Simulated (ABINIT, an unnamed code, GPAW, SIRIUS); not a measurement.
# MoPt: programs and potentials compared

```
Pt Mo
1.0
     2.82147    0.00000    0.00000
    -1.41074    2.44347    0.00000
     0.00000    0.00000    4.52709
Pt Mo
1 1
Cartesian
  0.0000 1.6290 2.2635
  1.4107 0.8145 0.0000
```

The cell comes from a database or a generator and needn't be the stable form of this composition.

Alike in all runs: task single point; functional PBEsol; k mesh 11 × 11 × 6; occupations fermi-dirac, width 0.05 eV; no spin polarisation; no spin-orbit coupling. Pressure is positive in compression and, in plane waves, holds the error of the finite cutoff.

| program and potentials | plane-wave cutoff (eV) | notes | pressure (GPa) |
| --- | --- | --- | --- |
| SIRIUS, PseudoDojo 0.4.1 PBEsol standard (scalar relativistic) | 1152 | 16 valence electrons an atom on average | -10.95 |
| GPAW, PAW data sets generated for this functional | 600 | 15 valence electrons an atom on average | -11.20 |
| unnamed code, all-electron LAPW, scalar-relativistic | - | - | -10.88 |
| ABINIT, PseudoDojo NC SR PBEsol v0.4.1 standard | 1143 | 16 valence electrons an atom on average | -10.96 |

The pressure spans -11.20 (GPAW, PAW data sets generated for this functional) to -10.88 GPa (unnamed code, all-electron LAPW, scalar-relativistic), with all-electron results at -10.88. The cell lies far from this level's equilibrium.

Differences between rows come from potentials, basis sets and numerical settings, since the functional is the same but for its coding. Runs on potential files found faulty are left out.

The negative pressure in every row means that the cell is stretched and would contract under PBEsol. Its size probably reflects a relaxation with a functional such as PBE, which binds 4d and 5d metals more weakly and gives them longer bonds. Mo and Pt together fill the d band to an intermediate degree, so bonding d states contribute strongly to cohesion and make the lattice stiff. A modest excess in volume is then enough to produce a tension of this size.

The two PseudoDojo runs, at -10.95 and -10.96 GPa, show that the plane-wave codes agree for closely matched potentials, and both lie near the all-electron value of -10.88 GPa. GPAW stands furthest off at -11.20 GPa, possibly through its lower cutoff or smaller valence space, but this shift is small beside the tension common to all rows. The pressure alone doesn't show how the contraction would divide between the basal plane and the c axis.

Wall-clock with 2 atoms in the input: PBEsol single point in the unnamed code, 48 s, on one thread of Arm Neoverse V2 or Intel Xeon 6975P-C (Granite Rapids). The hosts were shared with other jobs. The unnamed code was a development build.
